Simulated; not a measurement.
Write a Python script for the program, Python API that makes a single point of HgO, space group Fm-3m. Settings: PBE, PAW, the default cutoff (420 eV here), 7×7×7 k-points, Gaussian smearing of 0.02 eV.

```
Hg O
1.0
     0.00000    2.46688    2.46688
     2.46688    0.00000    2.46688
     2.46688    2.46688    0.00000
Hg O
1 1
Direct
  0.00000 0.00000 0.00000
  0.50000 0.50000 0.50000
```

`hgo_scf.py`:
```python
# -*- coding: utf-8 -*-
"""Single point of HgO."""

from dataclasses import dataclass
import sys
import warnings

import dft
import numpy as np


@dataclass
class RunConfig:
    xc: str = "pbe"
    kmesh: tuple[int, ...] = (7, 7, 7)
    smearing: str = "gaussian"
    width_ev: float = 0.02


cfg = RunConfig()


def main():
    warnings.simplefilter("ignore", dft.DeckWarning)

    crystal = (
        dft.Lattice.of((0.0, 2.466883, 2.466883), (2.466883, 0.0, 2.466883), (2.466883, 2.466883, 0.0))
        .atom("Hg", (0.0, 0.0, 0.0))
        .atom("O", (0.5, 0.5, 0.5))
    )

    # the calculation
    calc = (
        crystal.calculation()
        .functional(cfg.xc)
        .pseudopotentials("paw")
        .kpoints(mesh=cfg.kmesh, center="gamma")  # the mesh must be finer for metals
        .occupations(cfg.smearing, width=cfg.width_ev)  # the run then minimises F = E - TS
        .stress()
        .forces()  # minus the gradient of the free energy
    )
    try:
        res = calc.run()
    except dft.NonConvergedError as error:
        sys.exit(f"no convergence: {error}")
    except dft.RefusalError as error:
        sys.exit(f"input refused: {error}")
    r = res.report

    print(f"free energy      {r['free_energy_ev']:.5f} eV")
    print(f"per atom         {r['free_energy_ev'] / len(res.lattice.sites):.5f} eV")
    print(f"SCF iterations   {r['n_iterations']}  (converged: {r['converged']})")

    # principal values and the von Mises stress of the deviator
    principal = np.linalg.eigvalsh(np.array(r["stress_gpa"]))
    mises = np.sqrt(0.5 * sum((principal[i] - principal[i - 1]) ** 2 for i in range(3)))
    print("principal stresses (GPa, compression positive):", np.round(principal, 3))
    print(f"mean {principal.mean():.3f} GPa, von Mises {mises:.3f} GPa, PV = {principal.mean() * r['setup']['cell_volume_ang3'] / 160.21766:.4f} eV")

    if res.unlabelled_reasons:
        print("not a label:", res.unlabelled_reasons)
    else:
        print(res.training_frame().splitlines()[0], "atoms in the frame")

    print(calc.to_yaml())


if __name__ == "__main__":
    main()
```

```console
$ python hgo_scf.py
free energy      -14378.65715 eV
per atom         -7189.32858 eV
SCF iterations   6  (converged: True)
principal stresses (GPa, compression positive): [-0.819 -0.819 -0.819]
mean -0.819 GPa, von Mises 0.000 GPa, PV = -0.1534 eV
2 atoms in the frame
crystal:
  lattice:
    - [0.0, 2.466883, 2.466883]
    - [2.466883, 0.0, 2.466883]
    - [2.466883, 2.466883, 0.0]
  atoms:
    - { symbol: Hg, position: [0.0, 0.0, 0.0] }
    - { symbol: O, position: [0.5, 0.5, 0.5] }
kpoints:
  mp_grid:
    grid: [7, 7, 7]
    shift: [0.0, 0.0, 0.0]
hamiltonian:
  xc: pbe
  pseudopotentials:
    kind: paw
scf:
  occupations:
    method: gaussian
    width: 0.02
output:
  forces: true
  stress: true
```

Absolute energies stand on the zero of these potentials, so only differences at equal settings mean something. The mesh is modest for a metal, so energies can be off by several to tens of meV an atom and pressures by half a GPa or more; differences at equal mesh fare better. Spin-orbit coupling, which matters for elements this heavy, is left out. The structure comes from a database of computed cells and needn't be a stable or known phase. Run time: 1.1 s on 1 thread of Intel(R) Xeon(R) Platinum 8375C CPU @ 2.90GHz (Ice Lake), with other jobs on the host, peak memory 0.36 GiB.

(A comment or docstring line of the script was reworded after the run, the code is as it ran; lines on the test bed's own set-up are left out of the output.)
